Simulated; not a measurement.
# Point defect: H interstitial in AlAs

These are results of an electronic-structure code, DFT PBE, scalar-relativistic, plane waves, PAW, not measurements. Run with 420 eV cutoff, 3×3×3 k-mesh, Gaussian smearing of 0.01 eV, collinear spin in charge 0 alone.

Host crystal, relaxed:

```
Al As
1.0
     4.04165    0.00000    0.00000
    -2.02083    3.50017    0.00000
     0.00000    0.00000    6.64117
Al As
2 2
Cartesian
  0.0000 2.3334 0.0046
  2.0208 1.1667 3.3252
  0.0000 2.3334 2.4925
  2.0208 1.1667 5.8130
```

Supercell of 16 atoms, rows in host cell vectors: 0 0 -1; 2 0 0; -2 -2 0. Atoms relax at the host's cell, keeping the symmetry that the supercell leaves at the site. The cell is small, so energies carry finite-size errors of tenths of an eV. The host's Kohn–Sham gap is 1.70 eV. Atoms are taken from and returned to the elements' standard states. Charged cells are corrected for image charges with the computed static dielectric tensor (mean 11.5) and aligned with the host's potential at far atoms (alignment terms reach 0.08 eV; the program doubts the alignment in some charges, where it is up to 0.08 eV). No band-filling term is added, and the Fermi level counts from the host's valence band top.

Defect: H interstitial set at (0.000, 0.000, 0.179) of the host cell. In charges +1, 0 some atom moved by up to 1.8 Å, so the relaxed defect can differ in kind from the start. Before relaxation its nearest neighbours are 3 Al at 2.62 Å, 3 As at 2.67 Å, 3 As at 3.08 Å.

```tsv
charge	E_f at the valence band top (eV)	over the neutral state (eV)	moment (μB)	largest move (Å)	atoms near the site
+1	1.79	-0.09	0.00	1.76	3 As at 2.32 Å, 3 Al at 2.44 Å
0	1.88	0.00	0.78	0.94	3 Al at 2.29 Å, 3 As at 2.61 Å
-1	2.25	0.37	0.00	0.48	3 Al at 2.22 Å, 3 As at 2.85 Å
```

Among the charges computed the stable one is +1 at the valence band top, changing to 0 at 0.09 eV, changing to -1 at 0.37 eV. In charge +1, 0 the cell has partly filled bands: a level of the defect may be part filled, the carrier may sit in the host's bands, or levels may cross between the k points, so transitions that involve it are doubtful. Other sites of the defect weren't tried. Fractional moments come from partly filled bands of the small cell.

Cost: 7 of the runs behind this took 1.9 s to 6 min of wall time each (median 16 s), on 1 to 4 threads of AMD EPYC 9R45 (Zen 5) or Intel Xeon at 2.5 GHz (Skylake/Cascade Lake), where recorded. Among them: PBE single point (16 atoms), 2 s on 4 threads; PBE relaxation (3 runs, 17 atoms), 69 s to 6 min each on 4 threads. Launch command of the longest: `dft run input.yaml --threads 4 --pin off --max-ram 10240MiB --backend cpu --events-out ev --progress --plain --runs-dir out`. The times give a sense of scale, and aren't a controlled comparison. Some machines were shared, so the times are rough. The program was a development build.
